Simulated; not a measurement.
Replacing Ga by Ge in LaGa

```yaml
crystal:
  lattice:
    - [4.56686, 0.00000, 0.00000]
    - [2.28343, -6.89487, 0.00000]
    - [0.00000, 0.00000, -6.75663]
  atoms:
    - { symbol: Ga, position: [0.40206, 0.19588, 0.44428] }
    - { symbol: Ga, position: [0.59794, 0.80412, 0.94428] }
    - { symbol: Ga, position: [0.59794, 0.80412, 0.55572] }
    - { symbol: Ga, position: [0.40206, 0.19588, 0.05572] }
    - { symbol: La, position: [0.04827, 0.90346, 0.25000] }
    - { symbol: La, position: [0.95173, 0.09654, 0.75000] }
    - { symbol: La, position: [0.22565, 0.54870, 0.75000] }
    - { symbol: La, position: [0.77435, 0.45130, 0.25000] }
```

All energies were calculated with an electronic-structure code (PBE; 420 eV; 8×8×5 Γ-centred mesh; fermi-dirac occupations of width 0.100 eV). Spin: none. Single points at fixed atoms.

Now every Ga is replaced by Ge on the same fractional sites, and the cell goes from 26.59 to 26.52 Å³ an atom (a = 4.562 Å, b = 7.256 Å, c = 6.750 Å, α = 90.00°, β = 90.00°, γ = 71.68°; 8×8×5 Γ-centred mesh, fermi-dirac occupations of width 0.100 eV).

**Question.** What changes?

**Answer.** The runs give:

| quantity | LaGa | LaGe |
| --- | --- | --- |
| pressure (GPa) | 3.3 | 1.2 |
| formation energy (eV/atom) | -0.570 | -0.852 |

Mean Bader charges in e: Ga -1.06 becomes Ge -1.13; La +1.06 → +1.13. Ge is more electronegative than Ga (Pauling 2.01 against 1.81), and the charges barely move, though the count of outer electrons changes by +1 a site. Neither shows a clear gap on its mesh. At these unrelaxed cells the formation energy of LaGe is the lower, by 0.28 eV an atom.

Origins: LaGa, a known structure type with other elements put in, at an estimated volume; LaGe, a database entry at a slightly scaled volume. An invented cell need not be a known compound.

Caveats: atoms and cells are not relaxed; pressure is positive in compression; a dash marks a value that doesn't apply or isn't given.

Time and hardware: of two timed runs behind this (inputs of 8 atoms), the shorter took 2.3 min of wall time and the longer 2.9 min, on one thread (processor not recorded). The program was a development build.
